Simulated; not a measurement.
SrSnO3: excitons and shallow donors from band masses and screening

Computed with an electronic-structure code, DFT PBE, scalar-relativistic, plane waves, PAW.

Plane waves to 420 eV, a k mesh through Γ of 8×8×8 on the computed 5-atom cell and Gaussian smearing (0.02 eV); no spin polarisation.

Relaxed cell: Pm-3m, a = 4.107 Å, b = 4.107 Å, c = 4.107 Å, α = 90.00°, β = 90.00°, γ = 90.00°, 5 atoms in the primitive cell. Whether it is the stable form of this composition wasn't checked.

The calculation gives a Kohn–Sham gap of 1.02 eV, an electron mass of 0.179 mₑ and a hole mass of 1.03 mₑ (harmonic means over x, y, z and over the bands degenerate at each edge), and ε∞ = 4.50 (independent particles, mean of the diagonal).

Estimate the binding energy and radius of a Wannier–Mott exciton and of a shallow donor, and say whether the hydrogenic model can hold.

The reduced mass is μ = mₙmₕ/(mₙ + mₕ) = 0.153 mₑ, with mₙ and mₕ the band masses. With E_b = 13.606 eV × μ/ε² and a = 0.529 Å × ε/μ (μ in mₑ) the exciton has E_b = 103 meV and a = 15.6 Å. For a donor μ is the electron mass: 121 meV and 13.3 Å. The exciton's radius is 4 times the shortest lattice vector (4.11 Å), so the continuum picture is reasonable. In a polar crystal the ions screen too, so a state bound more weakly than an optical phonon feels the larger static constant, which lowers the energy and widens the orbit. The other way, the small Kohn–Sham gap and the missing local fields make ε∞ too large and the masses tend to be too light, which underbinds. The edges lie at different points of the zone, so the exciton is indirect.

Symmetry holds off the tilts and polar distortions that many cubic perovskites undergo.

Cost: 4 runs of about 2.9 core-minutes in all, on Intel Xeon Platinum 8259CL (Skylake/Cascade Lake) (shared hosts).